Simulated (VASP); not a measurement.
# TlBr: kernels and solvers of the Casida equation on one ground state

TlBr, Pm-3m (no. 221), 2 atoms in the cell. HSE06, TDDFT by the Casida equation; PAW potentials Tl_d_GW, Br_GW (PBE set).

## Input

INCAR.step1:
```
PREC     = Accurate       # precision mode
ENCUT    = 240            # plane-wave cutoff, eV
ISMEAR   = 0              # smearing method
SIGMA    = 0.02           # smearing width, eV
EDIFF    = 1E-5           # SCF threshold, eV
LASPH    = True           # aspherical terms in the spheres
KPAR     = 4            
LWAVE    = True           # write WAVECAR
LCHARG   = False          # write CHGCAR
NBANDS   = 23             # bands
```

INCAR.step2, as INCAR.step1 but for:
```
- EDIFF = 1E-5
+ EDIFF = 1E-7
+ LOPTICS = True
+ ALGO = Normal
+ NEDOS = 2000
+ CSHIFT = 0.1
+ GGA = PE
+ LHFCALC = True
+ HFSCREEN = 0.2
+ ISTART = 1
+ PRECFOCK = Fast
```

INCAR.step3, as INCAR.step2 but for:
```
- LWAVE = True
- LOPTICS = True
- ALGO = Normal
- NEDOS = 2000
- CSHIFT = 0.1
+ LWAVE = False
+ ALGO = TDHF
+ NBANDSO = 4
+ NBANDSV = 4
+ IBSE = 2
+ NBSEEIG = 4
+ LHARTREE = True
+ LADDER = True
+ LFXC = True
+ ENCUTGW = 150
+ ANTIRES = 0
+ OMEGAMAX = 25
+ CSHIFT = 0.15
+ NOMEGA = 1000
```

INCAR.step4, as INCAR.step3 but for:
```
- ANTIRES = 0
+ ANTIRES = 1
```

INCAR.step5 changes the same tag again: ANTIRES = 2.

INCAR.step6, as INCAR.step5 but for:
```
- LHARTREE = True
- LADDER = True
- LFXC = True
- ANTIRES = 2
+ LHARTREE = False
+ LADDER = False
+ LFXC = False
+ ANTIRES = 0
```

INCAR.step7, as INCAR.step6 but for:
```
- LHARTREE = False
- ANTIRES = 0
+ LHARTREE = True
+ ANTIRES = 2
```

INCAR.step8, as INCAR.step7 but for:
```
- IBSE = 2
- LADDER = False
- LFXC = False
- ANTIRES = 2
+ IBSE = 3
+ LADDER = True
+ LFXC = True
+ ANTIRES = 0
+ BSEPREC = High
```

INCAR.step9, as INCAR.step8 but for:
```
- IBSE = 3
- BSEPREC = High
+ IBSE = 1
```

INCAR.step10, as INCAR.step9 but for:
```
- IBSE = 1
+ IBSE = 0
```

INCAR.step11, as INCAR.step10 but for:
```
- IBSE = 0
+ IBSE = 2
+ LTRIPLET = True
```

INCAR.step12, as INCAR.step11 but for:
```
- LHARTREE = True
- LTRIPLET = True
+ LHARTREE = False
```

INCAR.step13, as INCAR.step12 but for:
```
- LHARTREE = False
- LFXC = True
+ LHARTREE = True
+ LFXC = False
```

INCAR.step14, as INCAR.step13 but for:
```
- KPAR = 4
- IBSE = 2
- LFXC = False
+ IBSE = 0
+ LFXC = True
```

KPOINTS:
```
k-points
0
Gamma
  4 4 4
```

POSCAR:
```
TlBr
1.0
    3.9800000000      0.0000000000      0.0000000000
    0.0000000000      3.9800000000      0.0000000000
    0.0000000000      0.0000000000      3.9800000000
Tl Br
1 1
Direct
    0.0000000000      0.0000000000      0.0000000000
    0.5000000000      0.5000000000      0.5000000000
```

Commands (each step's output is kept before the next begins):
```
cat potpaw_PBE.64/Tl_d_GW/POTCAR potpaw_PBE.64/Br_GW/POTCAR > POTCAR
cp INCAR.step1 INCAR
mpirun -np 4 vasp_std > vasp.out
cp INCAR.step2 INCAR
mpirun -np 4 vasp_std > vasp.out
cp INCAR.step3 INCAR
mpirun -np 4 vasp_std > vasp.out
cp INCAR.step4 INCAR
mpirun -np 4 vasp_std > vasp.out
cp INCAR.step5 INCAR
mpirun -np 4 vasp_std > vasp.out
cp INCAR.step6 INCAR
mpirun -np 4 vasp_std > vasp.out
cp INCAR.step7 INCAR
mpirun -np 4 vasp_std > vasp.out
cp INCAR.step8 INCAR
mpirun -np 4 vasp_std > vasp.out
cp INCAR.step9 INCAR
mpirun -np 4 vasp_std > vasp.out
cp INCAR.step10 INCAR
mpirun -np 4 vasp_std > vasp.out
cp INCAR.step11 INCAR
mpirun -np 4 vasp_std > vasp.out
cp INCAR.step12 INCAR
mpirun -np 4 vasp_std > vasp.out
cp INCAR.step13 INCAR
mpirun -np 4 vasp_std > vasp.out
cp INCAR.step14 INCAR
mpirun -np 1 vasp_std > vasp.out
```

## Result

- Direct gap on the mesh (eV): 2.57
- Gap on the mesh (eV): 2.57
- Bands: 23

One ground state, settings moved in the last step alone:

| Settings | ε at zero frequency | First excitation (eV) | First bright (eV) | Time (s) |
|---|---|---|---|---|
| LOPTICS | 5.53 | – | – | 88 |
| full kernel, Tamm-Dancoff | 5.41 | 2.506 | 2.506 | 4 |
| full kernel, ANTIRES 1 | 5.32 | 2.515 | 2.515 | 5 |
| full kernel, ANTIRES 2 | 5.32 | 2.505 | 2.505 | 6 |
| independent particles | 5.11 | 2.565 | 2.565 | 2 |
| RPA: Hartree term alone, ANTIRES 2 | 4.71 | 2.577 | 2.577 | 4 |
| Lanczos (IBSE 3) | 5.41 | – | – | 4 |
| time evolution (IBSE 1) | 5.40 | – | – | 6 |
| KPAR with the old driver (IBSE 0) | – | – | – | no result |
| triplet | – | 2.491 | – | 3 |
| ladder without the Hartree term | 5.61 | 2.491 | 2.491 | 3 |
| without the local kernel | 5.31 | 2.510 | 2.510 | 4 |
| old driver (IBSE 0) on one core | 5.41 | 2.506 | 2.506 | 10 |

Make-up of the lowest excitation in the first BSE or Casida row on this mesh, one of several of nearly equal energy, so its shares depend on the choice among them:

| k point | From band | To band | Share |
|---|---|---|---|
| 0.500 0.000 0.000 | 11 | 12 | 0.99 |
| 0.000 0.500 0.000 | 11 | 12 | 0.00 |
| 0.000 0.000 0.500 | 11 | 12 | 0.00 |
| 0.500 0.250 0.000 | 10 | 12 | 0.00 |
| -0.500 0.000 0.250 | 10 | 12 | 0.00 |
| -0.500 -0.250 0.000 | 10 | 12 | 0.00 |

Limits: The 4×4×4 mesh is coarse for a spectrum: peaks stand apart that a denser mesh merges, and ε at zero frequency comes out too high; spin-orbit coupling is left out, which can matter with atoms this heavy; the pairs hold 4 valence and 4 conduction bands, and what lies beyond is missing from ε.

VASP 6.6.1 took 147 s on 4 cores (AMD EPYC 9R45 (Zen 5)), a shared host.
